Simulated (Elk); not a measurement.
MgTe in Elk: tuning mixer

Input of the first run (mixer Broyden); the others differ in this setting and in those tied to it:

elk.in

```
tasks
  0

xctype
  20

rgkmax
  8.0

gmaxvr
  14.0

lmaxapw
  9

lmaxo
  8

nrmtscf
  1.5

nempty
  8

epspot
  1e-06

epsengy
  1e-05

maxscl
  80

stype
  3

swidth
  0.001837466

mixtype
  3

tforce
  .true.

sppath
  './'

avec
  0.00000000000 6.10759261228 6.10759261228
  6.10759261228 0.00000000000 6.10759261228
  6.10759261228 6.10759261228 0.00000000000

atoms
  2
  'Te.in'
  1
  0.2500000000 0.2500000000 0.2500000000   0.000 0.000 0.000
  'Mg.in'
  1
  0.0000000000 0.0000000000 0.0000000000   0.000 0.000 0.000

ngridk
  7 7 7
```

File Te.in:

```
 'Te'                                       : spsymb
 'tellurium'                                : spname
  -52.0000                                  : spzn
   232600.5708                              : spmass
  0.277350E-06    2.6000    40.9670    600    : rminsp, rmt, rmaxsp, nrmt
  17                                        : nstsp
   1   0   1   2.00000  T                   : nsp, lsp, ksp, occsp, spcore
   2   0   1   2.00000  T
   2   1   1   2.00000  T
   2   1   2   4.00000  T
   3   0   1   2.00000  T
   3   1   1   2.00000  T
   3   1   2   4.00000  T
   3   2   2   4.00000  T
   3   2   3   6.00000  T
   4   0   1   2.00000  T
   4   1   1   2.00000  T
   4   1   2   4.00000  T
   4   2   2   4.00000  F
   4   2   3   6.00000  F
   5   0   1   2.00000  F
   5   1   1   2.00000  F
   5   1   2   2.00000  F
   1                                        : apword
    0.1500   0  F                           : apwe0, apwdm, apwve
   0                                        : nlx
   5                                        : nlorb
   0   2                                    : lorbl, lorbord
    0.1500   0  F                           : lorbe0, lorbdm, lorbve
    0.1500   1  F
   1   2                                    : lorbl, lorbord
    0.1500   0  F                           : lorbe0, lorbdm, lorbve
    0.1500   1  F
   2   2                                    : lorbl, lorbord
    0.1500   0  F                           : lorbe0, lorbdm, lorbve
    0.1500   1  F
   2   2                                    : lorbl, lorbord
    0.1500   0  F                           : lorbe0, lorbdm, lorbve
   -1.5022   0  T
   0   2                                    : lorbl, lorbord
    0.1500   0  F                           : lorbe0, lorbdm, lorbve
   -0.5594   0  T
```

The input Mg.in:

```
 'Mg'                                       : spsymb
 'magnesium'                                : spname
  -12.0000                                  : spzn
   44305.30466                              : spmass
  0.577350E-06    2.2000    43.7580    400    : rminsp, rmt, rmaxsp, nrmt
   5                                        : nstsp
   1   0   1   2.00000  T                   : nsp, lsp, ksp, occsp, spcore
   2   0   1   2.00000  F
   2   1   1   2.00000  F
   2   1   2   4.00000  F
   3   0   1   2.00000  F
   1                                        : apword
    0.1500   0  F                           : apwe0, apwdm, apwve
   0                                        : nlx
  5    : nlorb
   0   2                                    : lorbl, lorbord
    0.1500   0  F                           : lorbe0, lorbdm, lorbve
    0.1500   1  F
   1   2                                    : lorbl, lorbord
    0.1500   0  F                           : lorbe0, lorbdm, lorbve
    0.1500   1  F
   0   2                                    : lorbl, lorbord
    0.1500   0  F                           : lorbe0, lorbdm, lorbve
   -2.9139   0  T
   1   2                                    : lorbl, lorbord
    0.1500   0  F                           : lorbe0, lorbdm, lorbve
   -1.7134   0  T
   2   2
    0.3000   0  F
    0.3000   1  F
```

Potentials or basis: APW+lo.

Launch:

```console
$ OMP_NUM_THREADS=16 elk
```

The cell comes from a database or a generator and needn't be the stable form of this composition.

Hardware: 16 threads of Arm Neoverse N1.

| mixer | energy less the last converged row (meV/atom) | SCF cycles | wall time (s) | peak memory (GiB) |
| --- | --- | --- | --- | --- |
| Broyden | 0.00 | 17 | 8.7 | 0.27 |
| Broyden, history 3 | 0.01 | 16 | 8.2 | 0.27 |
| Broyden, history 10 | 0.01 | 17 | 8.6 | 0.27 |
| adaptive linear | 0.00 | 22 | 11 | 0.27 |
| adaptive linear, beta0 0.2 | -0.01 | 15 | 7.7 | 0.27 |
| linear 0.1 | not converged | - | - | - |
| linear 0.3 | -0.05 | 39 | 19 | 0.27 |
| Broyden on the density | 0.00 | 17 | 8.6 | 0.27 |

Fastest here: adaptive linear, beta0 0.2 (7.7 s), level within noise with Broyden, Broyden, history 3, Broyden, history 10, Broyden on the density; slowest of those that converged: linear 0.3 (19 s). These are single runs, one after another on one machine, so differences under about a fifth mean little.

Caveat: some core charge leaks from the spheres.
